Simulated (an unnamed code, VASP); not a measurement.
## One calculation of FeSi2 (Linzhiite), two programs

```xyz
3
Lattice="2.7018 0.0000 0.0000 0.0000 2.7018 0.0000 0.0000 0.0000 5.1620" Properties=species:S:1:pos:R:3 pbc="T T T"
Fe    0.0000    0.0000    0.0000
Si    1.3509    1.3509    3.7682
Si    1.3509    1.3509    1.3937
```

Change from the starting cell: volume scaled by 1.02.

Alike in both runs: task single point; functional PBE; k mesh 10 × 10 × 5; occupations fermi-dirac, width 0.05 eV; collinear spin, ferromagnetic start.

```csv
,VASP,unnamed code
version,VASP 6.6.1,unnamed code
potentials or method,"VASP PAW PBE potentials, release 64 (Fe, Si)",unnamed-code PAW
plane-wave cutoff (eV),520,420
valence electrons in the cell,16,24
```

VASP gave:

| Item | Value |
| --- | --- |
| gap on the k mesh at the Fermi level (eV) | none |
| pressure (GPa) | -0.2 |
| largest component of the traceless stress (GPa) | 1.90 |
| rms of the force components (eV/Å) | 0.177 |
| net moment per atom (μB) | 0.04 |
| size of the moment on the site where the two differ most (μB) | 0.12 |

Question: What did the unnamed code give for the same quantities?

Answer: gap on the k mesh at the Fermi level (eV): none; pressure (GPa): -0.2; largest component of the traceless stress (GPa): 1.90; rms of the force components (eV/Å): 0.170; net moment per atom (μB): 0.04; size of the moment on the site where the two differ most (μB): 0.12.

Site moments also hang on the region over which each program counts them. Atom by atom the forces differ by 0.007 eV/Å (rms over components). A gap of «none» marks a metal or a gap that the smearing closes. The two sets of potentials don't hold the same shells in valence.

Caveats: the starting moments weren't kept (unnamed code).

Cost of the runs:

- unnamed code: 5.9 s of wall time on 2 threads of an Arm Neoverse V1, started by `dft run input.yaml --threads 2 --pin off --max-ram 5120MiB --backend cpu --events-out ev --progress --plain --runs-dir out`.

Each time is that of a single run on a host shared with other jobs, which can slow it. A run may also have computed things that aren't shown. The unnamed code was a development build.
